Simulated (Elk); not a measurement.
Moving the volume of the cell in MgS

```
CELL_PARAMETERS angstrom
0.00000 2.60165 2.60165
2.60165 0.00000 2.60165
2.60165 2.60165 0.00000
ATOMIC_POSITIONS crystal
S 0.50000 0.50000 0.50000
Mg 0.00000 0.00000 0.00000
```

Kept alike: task band structure; functional PBEsol; k mesh 9 × 9 × 9; occupations fermi-dirac, width 0.05 eV; no spin polarisation. Program: Elk, all-electron APW+lo. The mesh is that of the run's cell of 2 atoms. No spin-orbit coupling.

```csv
"volume of cell, f (times the cell shown)",band gap (eV),free energy over the lowest row (meV/atom)
0.85,3.014,106.53
0.9,2.911,38.99
0.95,?,6.14
1,2.708,0.00
1.05,2.608,14.47
1.1,2.511,44.89
```

The cell shown is the unstrained one; x, y and z are its Cartesian axes; atoms keep their fractions. Gaps are the smaller of the mesh's and the band path's.

Task: Fit the rows shown and predict the run at 0.95 times the cell shown.

Result: A least-squares line through the rows shown is band gap = -2.01535 f + 4.7254 (largest miss 0.0025); at f = 0.95 it gives 2.811 eV. The run gave: band gap 2.809 eV.

The gap of MgS narrows steadily as the cell expands, and the withheld run at 0.95 falls almost on the fitted line. The small overestimate there fits a slight convex curvature, with the gap falling a little more slowly at larger volume. The valence edge of this ionic sulfide is mainly S 3p, while the lowest conduction states have substantial cation character and are antibonding towards sulfur. Compression strengthens the overlap and confines the electrons more tightly, which probably raises the conduction edge relative to the valence edge.

The energies place the minimum slightly below the volume of the cell shown, since a small compression costs less than an equal expansion; at larger strain, short-range repulsion makes compression increasingly expensive.

The absolute gaps are expected to be too small, as a semilocal functional lacks the derivative discontinuity, but the volume trend should be more dependable. Without the positions of the band edges, the slope cannot be assigned to a particular direct or indirect transition.

Time and hardware: 6 timed runs behind this (PBEsol band structure; inputs of 2 atoms) needed 11 to 13 s of wall time each (median 11 s), on 2 threads of Arm Neoverse V1. Launch command: `OMP_NUM_THREADS=2 elk`. The hosts were shared with other jobs.
